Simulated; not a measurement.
CdAg (Pm-3m), two-dimensional strain map

All numbers below come from DFT PBE, scalar-relativistic, plane waves, PAW. Cutoff 420 eV, Γ-centred 14×14×14 k-points, Gaussian smearing of 0.15 eV. No spin polarisation. Energies are free energies at this smearing, counted from the undisturbed cell; pressure is positive in compression.

The undisturbed cell (as given, not relaxed at this level; it stands at 4.3 GPa, and it needn't be the usual structure):

```
Cd Ag
1.0
     3.33000    0.00000    0.00000
     0.00000    3.33000    0.00000
     0.00000    0.00000    3.33000
Cd Ag
1 1
Direct
  0.50000 0.50000 0.50000
  0.00000 0.00000 0.00000
```

The cell is strained by p along both x and y and by q along z, fractional coordinates fixed. Points are written (p, q).

Energy above the undisturbed cell in meV/atom (a dash: not computed):

```
 p \ q  -0.050  -0.025  0.000  0.025  0.050
-0.050   230.2   166.7  115.5   74.4   43.4
-0.025   114.5       –   39.8      –    0.1
 0.000    42.1    16.4    0.0   -9.0  -12.4
 0.050    -7.6       –   -1.5      –   26.0
```

Pressure in GPa:

| p \ q | -0.050 | -0.025 | 0.000 | 0.025 | 0.050 |
| --- | --- | --- | --- | --- | --- |
| -0.050 | 27.2 | 22.0 | 17.6 | 13.8 | 10.5 |
| -0.025 | 17.5 | – | 10.0 | – | 4.5 |
| 0.000 | 10.2 | 7.0 | 4.3 | 2.0 | 0.1 |
| 0.050 | 0.4 | – | -3.1 | – | -5.5 |

Run times: 16 of the runs behind this (PBE single point; inputs of 2 atoms) took 1.9 to 5.6 s of wall time each (median 4.4 s), on one thread (processor not recorded). The program was a development build.
